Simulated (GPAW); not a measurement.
Crystal: BeCl2.

```
CELL_PARAMETERS angstrom
-2.64250 4.90350 2.61350
2.64250 -4.90350 2.61350
2.64250 4.90350 -2.61350
ATOMIC_POSITIONS crystal
Cl 0.61171 0.29300 0.90471
Cl 0.38829 0.70700 0.09529
Cl 0.88829 0.79300 0.68129
Cl 0.11171 0.20700 0.31871
Be 0.75000 0.75000 0.00000
Be 0.25000 0.25000 0.00000
```

| Item | Value |
| --- | --- |
| Program | GPAW 26.7.0 |
| Task | single point |
| Functional | PBE |
| Potentials or basis | GPAW PAW data sets (gpaw-data 1.2.1) |
| Cutoff | 800 eV |
| Basis | pw |
| k mesh | 7 × 7 × 7 |
| Occupations | fermi-dirac, width 0.05 eV |
| Spin | no spin polarisation |

On this cell: pressure 1.7 GPa; largest force 0.136 eV/Å; band gap on the k mesh 6.56 eV, indirect (least direct gap 6.83 eV).

The same run follows on a disturbed copy (atoms moved at random, drawn with an rms of 0.05 Å):

```xyz
6
Lattice="-2.6425 4.9035 2.6135 2.6425 -4.9035 2.6135 2.6425 4.9035 -2.6135" Properties=species:S:1:pos:R:3 pbc="T T T"
Cl    1.5794    5.9717   -0.0101
Cl    1.1162   -1.1121    2.6561
Cl    1.5176    3.8329    2.6414
Cl    1.1137    1.0385   -0.0093
Be   -0.0251    0.0177    3.9747
Be    0.0487   -0.0134    1.2988
```

Question: What changes?

Answer: The energy moves by +7.6 meV/atom; pressure 2.2 GPa; largest force 0.725 eV/Å; band gap on the k mesh 6.55 eV, indirect (least direct gap 6.79 eV).

Forces in eV/Å, atoms in the order of the input:
```
Cl  -0.185  0.270  0.047
Cl  -0.101  0.036 -0.067
Cl  -0.107 -0.203  0.012
Cl   0.471  0.531  0.150
Be   0.027 -0.374 -0.568
Be  -0.105 -0.260  0.426
```

Stress tensor (GPa, compression positive):
```
2.10 0.64 0.09
0.64 2.32 0.26
0.09 0.26 2.05
```

Caveats: an odd mesh through Γ misses points on the zone boundary, where band edges often lie.

Timing: of two timed runs behind this (PBE single point; inputs of 6 atoms), the shorter needed 13 min of wall time and the longer 16 min, on one thread of Arm Neoverse V1 or Intel Xeon Platinum 8259CL (Skylake/Cascade Lake). The hosts were shared, so the times are rough.
